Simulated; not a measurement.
# Al2ZnS4: a relaxation, part 2 of 3

The task: find the equilibrium cell of Al2ZnS4.

DFT PBE+D3(BJ), scalar-relativistic, plane waves, PAW. Earlier steps stand in the parts before.

**3. Rough relaxation on the coarse mesh**

Input file input.yaml:

```yaml
crystal:
  lattice:
    - [1.8478440382, 1.0668532529, 12.1938076707]
    - [-1.8478440382, 1.0668532529, 12.1938076707]
    - [0.0, -2.1337065057, 12.1938076707]
  atoms:
    - { symbol: Al, position: [0.23711, 0.23711, 0.23711] }
    - { symbol: Al, position: [0.76289, 0.76289, 0.76289] }
    - { symbol: Zn, position: [0.0, 0.0, 0.0] }
    - { symbol: S, position: [0.121919, 0.121919, 0.121919] }
    - { symbol: S, position: [0.878081, 0.878081, 0.878081] }
    - { symbol: S, position: [0.70224, 0.70224, 0.70224] }
    - { symbol: S, position: [0.29776, 0.29776, 0.29776] }
basis:
  ecutwfc: 420
kpoints:
  mp_grid: { grid: [6, 6, 6] }
hamiltonian:
  xc: pbe
  dispersion: d3bj
scf:
  occupations: { method: gaussian, width: 0.1 }
output:
  forces: true
  stress: true
  eigenvalues: true
relax:
  adjacent_minimum: "off"
  f_tol: 0.05
  max_steps: 80
  cell: { stress_tol: 0.5 }
```

The run is started by

```sh
$ dft run input.yaml --threads 4 --pin off --max-ram 9216MiB --backend cpu --events-out ev --progress --plain --runs-dir out
```

Standard output:

```text
Warning: RAYON_NUM_THREADS=4 ignored (pool sized by the plan → 4); use --threads N
basis.fft_grid_basis auto: the FFT boxes are laid along the combinations [[1, 0, -1], [0, 1, -1], [0, 0, 1]] of the cell's own vectors, 3.696, 3.696 and 12.379 Å long. The dense box has 25×25×90 points. Along the cell's own vectors, as sized, it would have 90×90×90, 12.96 times as many. Of the 12 symmetry operations that the crystal satisfies within crystal.symmetry.tolerance (time reversal apart; of a slab, those that keep its plane) the dense box along the cell's own vectors carries 12, and the one as laid loses 8 of those. basis.fft_grid_basis: typed keeps the cell's own vectors: state it where this run's energies or levels are differenced outside the engine with another run's, or held beside a run that keeps those vectors.
Engine: dft, x86_64-unknown-linux-gnu
Pseudopotentials: kind: paw
Pseudopotential: Al, paw, valence charge 3, recommended cutoff 420 eV (normal), Al.paw
Pseudopotential: Zn, paw, valence charge 12, recommended cutoff 420 eV (normal), Zn.paw
Pseudopotential: S, paw, valence charge 6, recommended cutoff 420 eV (normal), S.paw
Functional definition: PBE
  parameter kappa = 0.804
  parameter beta = 0.06672455060314922
  exchange = pbe_x(kappa = kappa, mu = beta*pi^2/3)
  correlation = pbe_c(beta = beta)
Crystal: 7 atoms, lattice volume = 144.232 Å³
Basis set: ecut = 420 eV, 2831 PW (Γ), FFT grids on a1−a3, a2−a3, a3, exchange–correlation on 50×50×180 points (8 copies of the dense FFT grid, shifted against one another)
Bands: 28, of which v1, the nominal top of the filled ones, is band 21 counted from 1 (20 counted from 0)
Symmetry: 12 space group operations
Space group: R-3m (ITA 166), of the structure as read, at distance tolerance 5.2e-5 Å
k-points: 32 of 216
Non-local potential: Al, projectors of the file, l = 0: 2, l = 1: 2, l = 2: 1
Non-local potential: Zn, projectors of the file, l = 0: 2, l = 1: 2, l = 2: 3, l = 3: 1
Non-local potential: S, projectors of the file, l = 0: 2, l = 1: 2, l = 2: 2
PAW form: soft (Blöchl's): semilocal exchange-correlation on the pseudo side does not see the compensation charge
PAW one-centre angular grid: Al, 110 points (default); XC on 64 Gauss nodes
PAW one-centre angular grid: Zn, 590 points (default); XC on 64 Gauss nodes
PAW one-centre angular grid: S, 110 points (default); XC on 64 Gauss nodes
Initial density: superposition of atomic densities (neutral atoms: chi_scale 0, normalization atom), corrected by the library's trained network
Initial wavefunctions: pseudopotential atomic-orbital guess
Functional: x = pbe(κ = 0.804, μ = 0.2195149727645171), c = pbe(β = 0.06672455060314922)
SCF iter   1: F=—  HF=-8010.675325 eV  |F-HF|=—  |Δ(HF+E_count)|=         —  Δρ=1.19e-3  dr2=4.32e-3  ethr=1.77e-3  ⟨swp⟩=6.8  Hψ=4558  notcnv=0
preconditioner: auto → Resta (q_TF=auto, 2.221 Å⁻¹)  ε∞=5.3  [insulator: Δε(μ)=1.421 eV  Ē_g=9.712 eV  σ=0.100 eV  W_gap=1.00  n_scr=32 (ndim 8)  ℏωp=20.0 eV  f_vac=0.016  D(μ)=0.00/eV (n_scr^D=0)  ε∞_Penn≈5.3]
SCF iter   2: F=—  HF=-8010.674974 eV  |F-HF|=—  |Δ(HF+E_count)|=   3.51e-4  Δρ=5.93e-4  dr2=6.38e-4  ethr=1.03e-5  ⟨swp⟩=2.0  Hψ=1824  notcnv=0  defer=1
SCF iter   3: F=—  HF=-8010.675254 eV  |F-HF|=—  |Δ(HF+E_count)|=   2.80e-4  Δρ=2.19e-4  dr2=8.53e-5  ethr=1.52e-6  ⟨swp⟩=2.7  Hψ=1358  notcnv=0  defer=1
SCF iter   4: F=—  HF=-8010.675223 eV  |F-HF|=—  |Δ(HF+E_count)|=   3.01e-5  Δρ=1.45e-4  dr2=2.51e-5  ethr=2.03e-7  ⟨swp⟩=2.0  Hψ=1370  notcnv=0  defer=1
SCF iter   5: F=—  HF=-8010.675219 eV  |F-HF|=—  |Δ(HF+E_count)|=   4.72e-6  Δρ=4.32e-5  dr2=2.97e-6  ethr=5.97e-8  ⟨swp⟩=2.0  Hψ=1355  notcnv=0  defer=1
SCF iter   6: F=—  HF=-8010.675222 eV  |F-HF|=—  |Δ(HF+E_count)|=   2.86e-6  Δρ=1.30e-5  dr2=3.32e-7  ethr=7.08e-9  ⟨swp⟩=2.1  Hψ=1361  notcnv=0  defer=1
SCF iter   7: F=-8010.675222 eV  HF=-8010.675222 eV  |F-HF|=2.73e-8  |Δ(HF+E_count)|=   4.16e-7  Δρ=2.99e-6  dr2=1.59e-8  ethr=2.38e-10  ⟨swp⟩=9.2  Hψ=4229  notcnv=0
SCF 1 converged in 7 iterations: F = -8010.675222 eV  dr2 = 1.59e-8
relax step   1: F+E_penalty+E_count = -8010.67522207 eV  Δ(F+E_penalty+E_count) = +0.000e0 eV  max|allowed force component| = 7.810e-1 eV/Å  Δτ_max = 0.0000 Å  P = -2.390 GPa  Ω = 144.232 Å³  (7 SCF iters, dr2 threshold 1.00e-7 eV, accepted)
Crystal: 7 atoms, lattice volume = 137.454 Å³
Basis set: ecut = 420 eV, 2627 PW (Γ), FFT grids on a1−a3, a2−a3, a3, exchange–correlation on 50×50×180 points (8 copies of the dense FFT grid, shifted against one another)
Initial density: handed on by an earlier stage of this run
Initial wavefunctions: those handed on with the density
iter 1 solved again at ethr=7.84e-5 eV; its pass at ethr=3.10e-3 eV (dr2=3.29e-2 eV) is discarded
SCF iter   1: F=—  HF=-8010.736378 eV  |F-HF|=—  |Δ(HF+E_count)|=         —  Δρ=5.21e-3  dr2=3.38e-2  ethr=7.84e-5  ⟨swp⟩=1.0  Hψ=5265  notcnv=0
preconditioner: auto → Resta (q_TF=auto, 2.239 Å⁻¹)  ε∞=5.3  [insulator: Δε(μ)=1.442 eV  Ē_g=9.880 eV  σ=0.100 eV  W_gap=1.00  n_scr=32 (ndim 8)  ℏωp=20.5 eV  f_vac=0.005  D(μ)=0.00/eV (n_scr^D=0)  ε∞_Penn≈5.3]
SCF iter   2: F=—  HF=-8010.731186 eV  |F-HF|=—  |Δ(HF+E_count)|=   5.19e-3  Δρ=2.92e-3  dr2=9.69e-3  ethr=7.84e-5  ⟨swp⟩=1.5  Hψ=1083  notcnv=0
SCF iter   3: F=—  HF=-8010.730682 eV  |F-HF|=—  |Δ(HF+E_count)|=   5.03e-4  Δρ=1.04e-3  dr2=1.22e-3  ethr=2.31e-5  ⟨swp⟩=2.5  Hψ=1608  notcnv=0
SCF iter   4: F=—  HF=-8010.730252 eV  |F-HF|=—  |Δ(HF+E_count)|=   4.30e-4  Δρ=4.48e-4  dr2=2.25e-4  ethr=2.91e-6  ⟨swp⟩=2.0  Hψ=1438  notcnv=0
SCF iter   5: F=—  HF=-8010.730173 eV  |F-HF|=—  |Δ(HF+E_count)|=   7.98e-5  Δρ=1.28e-4  dr2=3.12e-5  ethr=5.35e-7  ⟨swp⟩=2.2  Hψ=1480  notcnv=0
SCF iter   6: F=—  HF=-8010.730213 eV  |F-HF|=—  |Δ(HF+E_count)|=   4.03e-5  Δρ=3.36e-5  dr2=3.14e-6  ethr=7.42e-8  ⟨swp⟩=2.0  Hψ=1442  notcnv=0
SCF iter   7: F=-8010.730218 eV  HF=-8010.730218 eV  |F-HF|=3.97e-7  |Δ(HF+E_count)|=   4.88e-6  Δρ=1.07e-5  dr2=1.89e-7  ethr=1.67e-9  ⟨swp⟩=8.1  Hψ=4357  notcnv=0
SCF 2 converged in 7 iterations: F = -8010.730218 eV  dr2 = 1.89e-7
relax step   2: F+E_penalty+E_count = -8010.73021819 eV  Δ(F+E_penalty+E_count) = -5.500e-2 eV  max|allowed force component| = 1.940e-1 eV/Å  Δτ_max = 0.1208 Å  P = -0.557 GPa  Ω = 137.454 Å³  energy of the carried Pulay correction = +1.488e-3 eV  (7 SCF iters, dr2 threshold 7.00e-7 eV, accepted)
Crystal: 7 atoms, lattice volume = 139.493 Å³
Basis set: ecut = 420 eV, 2711 PW (Γ), FFT grids on a1−a3, a2−a3, a3, exchange–correlation on 50×50×180 points (8 copies of the dense FFT grid, shifted against one another)
iter 1 solved again at ethr=8.68e-5 eV; its pass at ethr=3.10e-3 eV (dr2=3.64e-2 eV) is discarded
SCF iter   1: F=—  HF=-8010.739524 eV  |F-HF|=—  |Δ(HF+E_count)|=         —  Δρ=6.37e-3  dr2=3.73e-2  ethr=8.68e-5  ⟨swp⟩=1.0  Hψ=5051  notcnv=0
preconditioner: auto → Resta (q_TF=auto, 2.234 Å⁻¹)  ε∞=5.2  [insulator: Δε(μ)=1.466 eV  Ē_g=9.895 eV  σ=0.100 eV  W_gap=1.00  n_scr=32 (ndim 8)  ℏωp=20.4 eV  f_vac=0.018  D(μ)=0.00/eV (n_scr^D=0)  ε∞_Penn≈5.2]
SCF iter   2: F=—  HF=-8010.738049 eV  |F-HF|=—  |Δ(HF+E_count)|=   1.48e-3  Δρ=3.64e-3  dr2=1.31e-2  ethr=8.68e-5  ⟨swp⟩=1.0  Hψ=896  notcnv=0
SCF iter   3: F=—  HF=-8010.738935 eV  |F-HF|=—  |Δ(HF+E_count)|=   8.87e-4  Δρ=1.33e-3  dr2=1.73e-3  ethr=3.11e-5  ⟨swp⟩=3.0  Hψ=1738  notcnv=0
SCF iter   4: F=—  HF=-8010.738041 eV  |F-HF|=—  |Δ(HF+E_count)|=   8.94e-4  Δρ=3.43e-4  dr2=2.21e-4  ethr=4.11e-6  ⟨swp⟩=2.0  Hψ=1440  notcnv=0
SCF iter   5: F=—  HF=-8010.738089 eV  |F-HF|=—  |Δ(HF+E_count)|=   4.76e-5  Δρ=9.40e-5  dr2=2.15e-5  ethr=5.26e-7  ⟨swp⟩=2.2  Hψ=1728  notcnv=0  defer=1
SCF iter   6: F=—  HF=-8010.738110 eV  |F-HF|=—  |Δ(HF+E_count)|=   2.19e-5  Δρ=2.62e-5  dr2=1.34e-6  ethr=5.12e-8  ⟨swp⟩=2.0  Hψ=1428  notcnv=0  defer=1
SCF iter   7: F=-8010.738113 eV  HF=-8010.738113 eV  |F-HF|=9.42e-8  |Δ(HF+E_count)|=   2.57e-6  Δρ=9.02e-6  dr2=2.57e-7  ethr=1.67e-9  ⟨swp⟩=8.4  Hψ=4212  notcnv=0
SCF 3 converged in 7 iterations: F = -8010.738113 eV  dr2 = 2.57e-7
relax step   3: F+E_penalty+E_count = -8010.73811309 eV  Δ(F+E_penalty+E_count) = -7.895e-3 eV  max|allowed force component| = 1.585e-1 eV/Å  Δτ_max = 0.1201 Å  P = +0.345 GPa  Ω = 139.493 Å³  energy of the carried Pulay correction = +1.033e-3 eV  (7 SCF iters, dr2 threshold 7.00e-7 eV, accepted)
Crystal: 7 atoms, lattice volume = 138.781 Å³
Basis set: ecut = 420 eV, 2681 PW (Γ), FFT grids on a1−a3, a2−a3, a3, exchange–correlation on 50×50×180 points (8 copies of the dense FFT grid, shifted against one another)
iter 1 solved again at ethr=1.62e-5 eV; its pass at ethr=3.10e-3 eV (dr2=6.80e-3 eV) is discarded
SCF iter   1: F=—  HF=-8010.741479 eV  |F-HF|=—  |Δ(HF+E_count)|=         —  Δρ=2.67e-3  dr2=7.00e-3  ethr=1.62e-5  ⟨swp⟩=1.7  Hψ=4831  notcnv=0
preconditioner: auto → Resta (q_TF=auto, 2.236 Å⁻¹)  ε∞=5.2  [insulator: Δε(μ)=1.520 eV  Ē_g=9.928 eV  σ=0.100 eV  W_gap=1.00  n_scr=32 (ndim 8)  ℏωp=20.4 eV  f_vac=0.010  D(μ)=0.00/eV (n_scr^D=0)  ε∞_Penn≈5.2]
SCF iter   2: F=—  HF=-8010.741219 eV  |F-HF|=—  |Δ(HF+E_count)|=   2.59e-4  Δρ=1.54e-3  dr2=2.68e-3  ethr=1.62e-5  ⟨swp⟩=1.0  Hψ=896  notcnv=0
SCF iter   3: F=—  HF=-8010.741246 eV  |F-HF|=—  |Δ(HF+E_count)|=   2.63e-5  Δρ=5.18e-4  dr2=2.51e-4  ethr=6.38e-6  ⟨swp⟩=2.4  Hψ=1479  notcnv=0
SCF iter   4: F=—  HF=-8010.741107 eV  |F-HF|=—  |Δ(HF+E_count)|=   1.38e-4  Δρ=1.43e-4  dr2=3.17e-5  ethr=5.98e-7  ⟨swp⟩=2.0  Hψ=1440  notcnv=0
SCF iter   5: F=—  HF=-8010.741113 eV  |F-HF|=—  |Δ(HF+E_count)|=   6.00e-6  Δρ=4.83e-5  dr2=5.03e-6  ethr=7.56e-8  ⟨swp⟩=2.8  Hψ=1761  notcnv=0
SCF iter   6: F=-8010.741117 eV  HF=-8010.741116 eV  |F-HF|=3.43e-7  |Δ(HF+E_count)|=   3.01e-6  Δρ=1.09e-5  dr2=2.17e-7  ethr=1.67e-9  ⟨swp⟩=4.8  Hψ=4292  notcnv=0
SCF 4 converged in 6 iterations: F = -8010.741117 eV  dr2 = 2.17e-7
relax step   4: F+E_penalty+E_count = -8010.74111680 eV  Δ(F+E_penalty+E_count) = -3.004e-3 eV  max|allowed force component| = 1.829e-1 eV/Å  Δτ_max = 0.0441 Å  P = +0.175 GPa  Ω = 138.781 Å³  energy of the carried Pulay correction = +1.191e-3 eV  (6 SCF iters, dr2 threshold 7.00e-7 eV, accepted)
Crystal: 7 atoms, lattice volume = 138.751 Å³
iter 1 solved again at ethr=1.27e-6 eV; its pass at ethr=3.10e-3 eV (dr2=5.32e-4 eV) is discarded
SCF iter   1: F=—  HF=-8010.743529 eV  |F-HF|=—  |Δ(HF+E_count)|=         —  Δρ=4.79e-4  dr2=6.47e-4  ethr=1.27e-6  ⟨swp⟩=2.8  Hψ=4495  notcnv=0
preconditioner: auto → Resta (q_TF=auto, 2.236 Å⁻¹)  ε∞=5.3  [insulator: Δε(μ)=1.483 eV  Ē_g=9.904 eV  σ=0.100 eV  W_gap=1.00  n_scr=32 (ndim 8)  ℏωp=20.4 eV  f_vac=0.011  D(μ)=0.00/eV (n_scr^D=0)  ε∞_Penn≈5.3]
SCF iter   2: F=—  HF=-8010.743370 eV  |F-HF|=—  |Δ(HF+E_count)|=   1.59e-4  Δρ=2.30e-4  dr2=8.69e-5  ethr=1.27e-6  ⟨swp⟩=2.0  Hψ=1147  notcnv=0
SCF iter   3: F=—  HF=-8010.743346 eV  |F-HF|=—  |Δ(HF+E_count)|=   2.39e-5  Δρ=6.85e-5  dr2=8.01e-6  ethr=2.07e-7  ⟨swp⟩=2.6  Hψ=1465  notcnv=0
SCF iter   4: F=—  HF=-8010.743346 eV  |F-HF|=—  |Δ(HF+E_count)|=   1.15e-7  Δρ=5.67e-5  dr2=3.18e-6  ethr=1.91e-8  ⟨swp⟩=2.0  Hψ=1440  notcnv=0
SCF iter   5: F=-8010.743345 eV  HF=-8010.743345 eV  |F-HF|=6.35e-8  |Δ(HF+E_count)|=   1.57e-6  Δρ=1.23e-5  dr2=2.88e-7  ethr=1.67e-9  ⟨swp⟩=3.4  Hψ=3618  notcnv=0
SCF 5 converged in 5 iterations: F = -8010.743345 eV  dr2 = 2.88e-7
relax step   5: F+E_penalty+E_count = -8010.74334461 eV  Δ(F+E_penalty+E_count) = -2.228e-3 eV  max|allowed force component| = 1.905e-2 eV/Å  Δτ_max = 0.0084 Å  P = -0.013 GPa  Ω = 138.751 Å³  energy of the carried Pulay correction = +1.198e-3 eV  (5 SCF iters, dr2 threshold 7.00e-7 eV, accepted)
Initial wavefunctions: pseudopotential atomic-orbital guess (no wavefunctions were taken with the density)
iter 1 solved again at ethr=3.33e-7 eV; its pass at ethr=3.10e-3 eV (dr2=1.40e-4 eV) is discarded
SCF iter   1: F=—  HF=-8010.742278 eV  |F-HF|=—  |Δ(HF+E_count)|=         —  Δρ=3.50e-5  dr2=6.56e-7  ethr=3.33e-7  ⟨swp⟩=3.1  Hψ=6940  notcnv=0
preconditioner: auto → Resta (q_TF=auto, 2.236 Å⁻¹)  ε∞=5.3  [insulator: Δε(μ)=1.481 eV  Ē_g=9.901 eV  σ=0.100 eV  W_gap=1.00  n_scr=32 (ndim 8)  ℏωp=20.4 eV  f_vac=0.011  D(μ)=0.00/eV (n_scr^D=0)  ε∞_Penn≈5.3]
SCF iter   2: F=—  HF=-8010.742261 eV  |F-HF|=—  |Δ(HF+E_count)|=   1.70e-5  Δρ=5.19e-5  dr2=2.01e-6  ethr=1.56e-9  ⟨swp⟩=2.0  Hψ=1504  notcnv=0
SCF iter   3: F=—  HF=-8010.742262 eV  |F-HF|=—  |Δ(HF+E_count)|=   8.61e-8  Δρ=1.06e-5  dr2=9.86e-8  ethr=1.56e-9  ⟨swp⟩=2.0  Hψ=1440  notcnv=0
SCF iter   4: F=—  HF=-8010.742262 eV  |F-HF|=—  |Δ(HF+E_count)|=   2.87e-8  Δρ=2.38e-6  dr2=1.22e-8  ethr=2.35e-10  ⟨swp⟩=2.0  Hψ=1448  notcnv=0
SCF iter   5: F=-8010.742262 eV  HF=-8010.742262 eV  |F-HF|=1.73e-9  |Δ(HF+E_count)|=   1.59e-8  Δρ=1.09e-6  dr2=3.47e-9  ethr=1.67e-11  ⟨swp⟩=5.3  Hψ=3559  notcnv=0
SCF 6 converged in 5 iterations: F = -8010.742262 eV  dr2 = 3.47e-9
relax step   6: F+E_penalty+E_count = -8010.74226157 eV  Δ(F+E_penalty+E_count) = +1.083e-3 eV  max|allowed force component| = 1.902e-2 eV/Å  Δτ_max = 0.0000 Å  P = -0.017 GPa  Ω = 138.751 Å³  stress off target by 2.94e-2 GPa  SCF on the basis re-selected at this cell (its energy is not comparable with the rows above)  (5 SCF iters)
basis re-selected at this cell: Δ(F+E_penalty+E_count) = +1.083e-3 eV, ΔP = -0.004 GPa vs the last step (what re-selecting the basis moved, of the pressure what is left beyond the Pulay correction that the steps carried, after the strain that the cell walked since its last selection, with what the two solves' SCF thresholds leave and, on support functions, any second-order correction that the steps lacked; it is no measure of the basis error at this ecutwfc). This SCF's stress stands 2.94e-2 GPa from its target on what of the cell is left free (relax.cell.stress_tol is 5.00e-1 GPa) and its largest allowed force component is 1.90e-2 eV/Å (relax.f_tol is 5.00e-2 eV/Å): within both
SCF converged after 5 iterations
Free energy (F): -8010.742262 eV
Harris-Foulkes:  -8010.742262 eV  (|F-HF|=1.73e-9)
Internal energy: -8010.742262 eV  (E = F + TS)
E sigma→0 (E₀):  -8010.742262 eV
Fermi energy:    6.620063 eV
--- Per-component energies (eV) ---
  E_band       = 3.462779
  E_kinetic    = 609.347056
  E_local      = -3779.729449  (includes V_loc(G=0)·N_el)
  E_nonlocal   = 750.690491
  E_hartree    = 1656.744159
  E_xc         = -606.619028
  E_vxc        = -461.684083  (∫ρ·V_xc dr)
  E_paw        = -5166.705315  (= ΣΔE_a)
  E_vpaw       = -428.646988  (= ΣTr[D̂ρ^β])
  E_aug_tail   = -0.000363  (compensation charges beyond the density's cutoff)
  E_ewald      = -1472.361835
  E_disp       = -2.107977  (pairwise vdW)
  E_smearing   = -0.000000  (= −TS)
  E_closure    = -0.000000  (closes the sum)
  Σ components = -8010.742262   (vs F -8010.742262, Δ=0.00e0)
--- Forces (eV/Å), atoms counted from 1 ---
  atom   1  Al     0.00000000    -0.00000000    -0.00338164
  atom   2  Al    -0.00000000     0.00000000     0.00338164
  atom   3  Zn     0.00000000     0.00000000    -0.00000000
  atom   4  S      0.00000000     0.00000000     0.01055731
  atom   5  S     -0.00000000    -0.00000000    -0.01055731
  atom   6  S     -0.00000000    -0.00000000    -0.01901873
  atom   7  S      0.00000000     0.00000000     0.01901873
  max |Σ_I F_I| component: 7.89e-31 eV/Å
--- Stress (GPa, compression-positive) ---
       -0.029412       0.000000      -0.000000
        0.000000      -0.029412       0.000000
       -0.000000       0.000000       0.006364
  P = ⅓ Tr σ = -0.0175 GPa (-0.175 kbar)
--- Band table (eV; the first three rows and the last of 32) ---
  k-point 0: bands = ["-8.5126", "-8.2795", "-7.3840", "-6.2448", "-0.8669", "-0.3371", "-0.3371", "0.0592", "0.0592", "0.3746", "1.3922", "2.1588", "3.2765", "3.2765", "3.3705", "3.3705", "4.4155", "5.4785", "5.4785", "5.7992", "5.7992", "7.8651", "8.3206", "9.8299", "10.5196", "10.5196", "10.5791", "10.7428"]
  k-point 1: bands = ["-8.2783", "-8.0625", "-7.1623", "-6.1582", "-0.6704", "-0.3828", "-0.2932", "0.0285", "0.0534", "0.4174", "1.2673", "1.9076", "2.2451", "2.5079", "2.9681", "3.0867", "4.1599", "4.2741", "4.9604", "5.0375", "5.8688", "8.8731", "8.9745", "9.8410", "10.2740", "10.8424", "11.1844", "11.3368"]
  k-point 2: bands = ["-7.7054", "-7.5488", "-6.6310", "-6.0236", "-0.6035", "-0.4327", "-0.2337", "-0.0862", "0.0509", "0.0770", "0.0850", "1.0699", "1.7371", "2.0451", "2.4727", "2.6089", "3.3653", "3.4531", "4.2548", "4.3680", "5.7528", "7.8744", "8.2704", "9.3275", "9.6819", "10.6419", "11.5538", "11.7390"]
  k-point 31: bands = ["-8.4803", "-8.3296", "-7.3483", "-6.2685", "-0.7646", "-0.3371", "-0.3371", "0.0592", "0.0592", "0.5461", "0.6689", "3.1990", "3.2735", "3.2735", "3.3739", "3.3739", "3.6968", "5.4773", "5.4773", "5.7998", "5.7998", "8.2016", "8.2685", "9.7892", "10.4579", "10.5914", "10.5914", "10.6569"]
--- Relaxed structure (5 steps of the walk, 5 accepted, 1 SCFs on fresh bases) ---
  F+E_penalty+E_count = -8010.74226157 eV   max|allowed force component| = 1.902e-2 eV/Å   (the final SCF, on the basis selected at the relaxed cell)
  cell:  # Å, volume = 138.7515 Å³
    - [1.8230930949770516, 1.052563289159222, 12.051170362469115]
    - [-1.8230930949770516, 1.052563289159222, 12.051170362469115]
    - [-1.0488730400703183e-33, -2.105126578269025, 12.051170362473433]
  atoms:
    - { symbol: Al, position: [0.23734480155360382, 0.23734480155360382, 0.23734480155360382] }
    - { symbol: Al, position: [0.7626551984463962, 0.7626551984463962, 0.7626551984463964] }
    - { symbol: Zn, position: [-2.0323236688454275e-19, -2.032323668845431e-19, -2.0323236688486886e-19] }
    - { symbol: S, position: [0.12317591453939267, 0.12317591453939267, 0.12317591453939267] }
    - { symbol: S, position: [0.8768240854606073, 0.8768240854606073, 0.8768240854606074] }
    - { symbol: S, position: [0.70277417901702, 0.70277417901702, 0.7027741790170201] }
    - { symbol: S, position: [0.29722582098297995, 0.29722582098297995, 0.29722582098297995] }
```

Run time: 20 s. Hardware: 4 threads of an x86-64 CPU, shared host; peak memory 0.58 GiB.

Step by step:

| step | E - E(step 1) (eV/cell) | largest force component (eV/Å) | pressure (GPa) | volume (Å³) |
| --- | --- | --- | --- | --- |
| 1 | 0.0000 | 0.7810 | -2.39 | 144.23 |
| 2 | -0.0550 | 0.1940 | -0.56 | 137.45 |
| 3 | -0.0629 | 0.1585 | 0.35 | 139.49 |
| 4 | -0.0659 | 0.1829 | 0.18 | 138.78 |
| 5 | -0.0681 | 0.0190 | -0.01 | 138.75 |
| 6 | -0.0670 | 0.0190 | -0.02 | 138.75 |

Step 1 is the start. Step 6 repeats the geometry before it on a plane-wave basis chosen anew for that cell, so its energy need not be comparable with the rows above.

Lengths and angles in the start's conventional setting:

|  | before | after | change |
| --- | --- | --- | --- |
| a (Å) | 3.696 | 3.646 | -1.3 % |
| b (Å) | 3.696 | 3.646 | -1.3 % |
| c (Å) | 36.581 | 36.154 | -1.2 % |
| volume (Å³/atom) | 20.60 | 19.82 | -3.8 % |
| shortest distance (Å) | 2.219 | 2.165 | -2.4 % |
| space group (0.01 Å) | R-3m | R-3m | same |

Forces and stress were held to the start's 12 operations: a distortion of lower symmetry was not tested.

[end of part 2 of 3]
